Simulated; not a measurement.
**Mg3Si2H4O9: field gradients at two levels of theory**

Cell: a COD entry, ions relaxed with PBE at fixed cell.

```xyz
18
Lattice="5.3260 0.0000 0.0000 -2.6630 4.6125 0.0000 0.0000 0.0000 7.2880" Properties=species:S:1:pos:R:3 pbc="T T T"
Mg    1.7646    0.0000    3.3528
Mg   -0.8823    1.5282    3.3528
Mg    1.7807    3.0842    3.3528
Si    0.0000    3.0750    0.5505
Si    2.6630    1.5375    0.5505
H     3.4638    0.0000    5.2932
H    -1.7319    2.9997    5.2932
H     0.9311    1.6127    5.2932
H     0.0000    0.0000    1.2623
O     0.0000    3.0750    2.1538
O     2.6630    1.5375    2.1538
O     2.7470    0.0000    7.2175
O    -1.3735    2.3790    7.2175
O     1.2895    2.2334    7.2175
O     3.5411    0.0000    4.3274
O    -1.7706    3.0667    4.3274
O     0.8924    1.5457    4.3274
O     0.0000    0.0000    2.2269
```

Atoms are numbered from 1 in the order listed; like atoms form one site, named after its first atom.

First run. Computed with an electronic-structure code: DFT, PBE, plane waves and PAW, scalar-relativistic, 420 eV cutoff, Γ-centred 5×5×3 k-points, Fermi–Dirac smearing 0.02 eV.

```
site  atom  V_zz (10²¹ V/m²)     η
  Mg     1              0.67  0.77
  Si     4             -2.07  0.00
  H6     6              4.23  0.01
  H9     9              4.56  0.00
 O10    10              5.28  0.00
 O12    12              9.23  0.30
 O15    15             12.64  0.00
 O18    18             13.92  0.00
```

Second run. The same atoms and settings, except that the functional is LDA.

(1) Given the first result, estimate the second.

## Answers

(1) 

| site | atom | V_zz | η | change of V_zz |
| --- | --- | --- | --- | --- |
| Mg | 1 | 0.63 | 0.83 | -0.04 |
| Si | 4 | -2.12 | 0.00 | -0.05 |
| H6 | 6 | 4.27 | 0.01 | +0.04 |
| H9 | 9 | 4.60 | 0.00 | +0.04 |
| O10 | 10 | 5.06 | 0.00 | -0.22 |
| O12 | 12 | 8.99 | 0.29 | -0.24 |
| O15 | 15 | 11.81 | 0.01 | -0.83 |
| O18 | 18 | 13.01 | 0.00 | -0.91 |

The largest change of V_zz is on O18, from 13.92 to 13.01. In per cent, |V_zz| changes by -5 on Mg, +2 on Si, +1 on H, -7 to -3 on O (all sites that start above 0.5).

The entry's hydrogen positions were far off; the other atoms hardly move on relaxation.
For the second run: At this cell the principal stresses reach 5 GPa in size with LDA, which can matter for small gradients. The largest force is 0.6 eV/Å, so the atoms aren't at the calculated equilibrium and relaxing them would move these values.

Run times: of two timed runs behind this (inputs of 18 atoms), the shorter needed 21 s of wall time and the longer 82 s, on one thread of Intel Xeon Platinum 8488C (Sapphire Rapids). Launch command: `dft run input.yaml --threads 1 --pin off --max-ram 2560MiB --backend cpu --events-out ev --progress --plain --runs-dir out`. The hosts were shared, so the times are rough. The program was a development build.
